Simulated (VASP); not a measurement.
# Optical spectrum of independent particles for 9 systems

PBE, spin-orbit coupling, independent-particle dielectric function, VASP 6.6.1. ENCUT (eV): 460. Cutoff, mesh and other numerical settings are chosen for each system.

| System | Space group | k mesh | ε at zero frequency, electronic | Refractive index at 1064 nm | Direct gap on the mesh (eV) |
|---|---|---|---|---|---|
| SnO₂ | R-3m | 6 × 6 × 6 | 4.22 | 2.09 | 2.03 |
| BaTiO₃ | Pm-3m | 8 × 8 × 8 | 6.81 | 2.70 | 1.83 |
| BaTiO₃ | P4mm | 6 × 6 × 6 | 6.58 | 2.64 | 2.01 |
| BaZrO₃ | Pm-3m | 8 × 8 × 8 | 4.91 | 2.24 | 3.34 |
| HfO₂ | P4_2/mnm | 6 × 6 × 8 | 4.68 | 2.18 | 3.95 |
| HfO₂ | P4_2/nmc | 6 × 6 × 4 | 5.11 | 2.28 | 4.80 |
| HfO₂ | Fm-3m | 6 × 6 × 6 | 5.38 | 2.34 | 3.71 |
| KTaO₃ | Pm-3m | 8 × 8 × 8 | 5.51 | 2.40 | 2.56 |
| PbO | P4/nmm | 6 × 6 × 4 | 7.07 | 2.75 | 2.14 |

Limits: The pull between electron and hole is left out; the onset follows the functional's gap, which semilocal functionals make too small; ε is a mean over the tensor's diagonal, which can differ by direction outside cubic crystals; the meshes are coarse for spectra: peaks stand apart that denser ones merge, and ε at zero frequency can come out too high, most of all with small gaps.

## Input for HfO₂ (Fm-3m)

INCAR:
```
PREC = Accurate
ENCUT = 460
ISMEAR = 0
SIGMA = 0.02
EDIFF = 1E-7
LASPH = True
KPAR = 4
LWAVE = True
LCHARG = False
LOPTICS = True
ALGO = Normal
NBANDS = 62
NEDOS = 2000
CSHIFT = 0.1
GGA = PE
LSORBIT = True
MAGMOM = 9*0
GGA_COMPAT = False
```

KPOINTS:
```
k-points
0
Gamma
  6 6 6
```

POSCAR:
```
HfO2
1.0
    0.0000000000      2.5575000000      2.5575000000
    2.5575000000      0.0000000000      2.5575000000
    2.5575000000      2.5575000000      0.0000000000
Hf O
1 2
Direct
    0.0000000000      0.0000000000      0.0000000000
    0.7500000000      0.7500000000      0.7500000000
    0.2500000000      0.2500000000      0.2500000000
```

Commands:
```
cat potpaw_PBE.64/Hf_pv/POTCAR potpaw_PBE.64/O/POTCAR > POTCAR
mpirun -np 4 vasp_ncl > vasp.out
```

Time and hardware: 9 timed runs behind this (inputs of 3 to 6 atoms) took 25 s to 2.3 min of wall time each (median 90 s), on 4 MPI ranks of various AMD EPYC and Intel Xeon processors. The hosts were shared, so the times are rough.
